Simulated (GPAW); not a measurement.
A run of GPAW 26.7.0 is set up as follows.

The input run.py:

```python
from ase import Atoms
from ase.eos import EquationOfState
from ase.io import Trajectory
from ase.units import GPa
from gpaw import GPAW, PW, setup_paths

setup_paths.insert(0, '.')

atoms = Atoms(['Rh', 'Ti'],
              cell=[[3.115202, 0.0, 0.0],
                    [0.0, 3.115202, 0.0],
                    [0.0, 0.0, 3.115202]],
              scaled_positions=[[0.0, 0.0, 0.0],
                                [0.5, 0.5, 0.5]],
              pbc=True)

traj = Trajectory('eos.traj', 'w')
volumes, energies = [], []
for x in [0.94, 0.96, 0.98, 1.0, 1.02, 1.04, 1.06]:
    a = atoms.copy()
    a.set_cell(atoms.cell * x**(1 / 3), scale_atoms=True)
    calc = GPAW(mode=PW(600),
                xc='PBEsol',
                kpts={'size': (9, 9, 9), 'gamma': True},
                occupations={'name': 'fermi-dirac', 'width': 0.05},
                nbands=26,
                convergence={'density': 1e-05, 'energy': 1e-05},
                maxiter=150,
                txt=f'eos-{x:.2f}.txt')
    a.calc = calc
    energies.append(a.get_potential_energy(force_consistent=True))
    volumes.append(a.get_volume())
    p = -a.get_stress()[:3].mean() / GPa
    calc.write(f'eos-{x:.2f}.gpw')
    traj.write(a)
    print(f'{x:.2f} {volumes[-1]:10.4f} A^3 {energies[-1]:14.6f} eV {p:9.3f} GPa', flush=True)

v0, e0, B = EquationOfState(volumes, energies, eos='birchmurnaghan').fit()
print(f'V0 = {v0:.4f} A^3, E0 = {e0:.6f} eV, B0 = {B / GPa:.2f} GPa')
```

Potentials or basis: PAW data sets generated in the run's folder for this functional, pw.

Command:

```console
$ gpaw-setup -f PBEsol Rh Ti
$ OMP_NUM_THREADS=1 python run.py
```

(1) Predict the pressure derivative of the bulk modulus.

(2) What does it give for the equilibrium volume?

Answers

(1) 4.6.

(2) 14.60 Å³/atom.

Cost: the PBEsol equation of state behind this (2 atoms in its input) took 2 min of wall time on one thread of Arm Neoverse V2. The host was shared with other jobs.
